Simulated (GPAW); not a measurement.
Crystal: Rh.

```xyz
1
Lattice="0.0000 1.8979 1.8979 1.8979 0.0000 1.8979 1.8979 1.8979 0.0000" Properties=species:S:1:pos:R:3 pbc="T T T"
Rh    0.0000    0.0000    0.0000
```

```yaml
Program: GPAW 26.7.0
Task: relaxation of cell and atoms
Functional: PBEsol
Dispersion: D4
Potentials_or_basis: PAW data sets generated in the run's folder for this functional
Cutoff: 600 eV
Basis: pw
k_mesh: 12 × 12 × 12
Occupations: fermi-dirac, width 0.05 eV
Spin: no spin polarisation
```

At the start: pressure -6.6 GPa; volume 13.67 Å³/atom.

Q: Where does the relaxation end?

A: Over 3 steps the energy falls by 6.5 meV/atom and the volume is 13.37 Å³/atom (-2.2 %); space group Fm-3m (No. 225, to 0.05 Å).

Step by step:
```csv
step,energy change (eV),largest force (eV/Å),pressure (GPa),volume (Å³)
1,0.0000,0.0000,-6.58,13.67
2,-0.0065,0.0000,0.47,13.35
3,-0.0065,0.0000,-0.02,13.37
```

Final structure:
```
CELL_PARAMETERS angstrom
0.00000 1.88367 1.88367
1.88367 0.00000 1.88367
1.88367 1.88367 0.00000
ATOMIC_POSITIONS crystal
Rh 0.00000 0.00000 0.00000
```

Caveat: the real-space grid changes only in steps as the cell moves; pairwise dispersion overbinds metals, which lowers pressure and volume.

Timing: the PBEsol+D4 cell relaxation behind this took 32 s of wall time on one thread of Arm Neoverse V1. The host was shared, so the time is rough.
